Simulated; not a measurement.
# HgSe (F-43m): from strained cells to moduli

```
Hg Se
1.0
     0.00000    3.09143    3.09143
     3.09143    0.00000    3.09143
     3.09143    3.09143    0.00000
Hg Se
1 1
Cartesian
  0.0000 0.0000 0.0000
  4.6372 4.6372 4.6372
```

Conventional cell: a = 6.183 Å, b = 6.183 Å, c = 6.183 Å, α = 90.00°, β = 90.00°, γ = 90.00°. Hg (atom 1) is surrounded by 4 Se at 2.68 Å. Around Se (atom 2) lie 4 Hg at 2.68 Å.

Level of theory, where no other is named: r²SCAN, all-electron LAPW, scalar-relativistic. k mesh 12×12×12, strains of ±0.008, Fermi-Dirac smearing of 0.100 eV, basis error target 0.5 meV/atom. The cell was relaxed by PAW under this functional, which moved its volume by +5 % from the database entry's.

The cell is cubic and carries a residual pressure of 0.01 GPa at this level. Each strain component that symmetry leaves independent is applied at ±0.008, the ions relax wherever a strain frees them, and the stress (tension positive, GPa) is read. Shears are engineering strains, γ = 2ε.

```
strain    size      σxx      σyy      σzz      σyz     σxz     σxy
    xx  -0.008  -0.4938  -0.3852  -0.3852   0.0000  0.0000  0.0000
    xx  +0.008   0.4598   0.3418   0.3418   0.0000  0.0000  0.0000
    yz  -0.008  -0.0112  -0.0106  -0.0106  -0.1691  0.0000  0.0000
    yz  +0.008  -0.0112  -0.0106  -0.0106   0.1691  0.0000  0.0000
```

A central difference gives one constant, for example C11 ≈ (0.4598 − (-0.4938))/(0.016) = 59.6 GPa; the program then imposes the crystal's symmetry on the whole matrix.

**Question.** What are the independent elastic constants?

**Answer.** C11 = 59.6, C12 = 45.4, C44 = 21.1 GPa.

**Question.** Do they meet the Born conditions?

**Answer.** C11 − C12 = 14.2, C11 + 2C12 = 150.5 and C44 = 21.1 GPa must all be positive, so the crystal is elastically stable; that says nothing yet of its phonons.

**Question.** What moduli does a random aggregate of grains have?

**Answer.** B = (C11 + 2C12)/3 = 50.2 GPa. G_V = (C11 − C12 + 3C44)/5 = 15.5 and G_R = 5(C11 − C12)C44/(4C44 + 3(C11 − C12)) = 11.8, so G_H = 13.6 GPa. Then E = 9BG/(3B + G) = 37.5 GPa, ν = (3B − 2G)/(6B + 2G) = 0.375 and B/G = 3.67, on the ductile side of Pugh's 1.75 (a rule of thumb, made for metals; it doesn't predict ductility here).

**Question.** With the density of 7.856 g/cm³, how fast does sound travel, and what Debye temperature follows?

**Answer.** 

```tsv
direction	slow (m/s)	middle (m/s)	fast (m/s)
[100]	1640	1640	2754
[110]	949	1640	3062
[111]	1224	1224	3158
```

The mean of v⁻³ over directions and branches gives v_m = 1464 m/s and θ_D = (ħ/k_B) v_m (6π²n)^(1/3) = 141 K, n being atoms per volume. Young's modulus spans 20 to 56 GPa over directions, and the universal anisotropy index is 1.58.

**Question.** How far do the constants move if PAW replaces LAPW in the same cell?

**Answer.** 

| constant | LAPW (GPa) | PAW (GPa) | difference |
| --- | --- | --- | --- |
| C11 | 59.6 | 59.6 | 0.0 |
| C12 | 45.4 | 45.5 | 0.1 |
| C44 | 21.1 | 21.1 | 0.0 |

**Question.** How do the constants change if the ions are clamped to the homogeneous strain?

**Answer.** Clamped values, with the change against relaxed ions: C11 = 59.6 (+0.0), C12 = 45.4 (+0.0), C44 = 39.0 (+17.9) GPa.

Limits of these numbers: the gap is closed or tiny at this level, so small that the run used smearing; responses move with mesh and smearing; no spin-orbit coupling on heavy atoms; the softest shear constant rests on one k mesh, and a soft shear can herald a distortion on cooling; the frozen-core PAW files of the compared runs were fitted under PBE, their cores solved anew for this functional.

Run times: of two of the runs behind this (r2SCAN elastic-constant; inputs of 2 atoms), the shorter took 10 min of wall time and the longer 37 min, on one thread of Arm Neoverse V2. Launch command: `dft run input.yaml --threads 1 --pin off --max-ram 2560MiB --backend cpu --events-out ev --progress --plain --runs-dir out`. The hosts were shared, so the times are rough. The program was a development build.
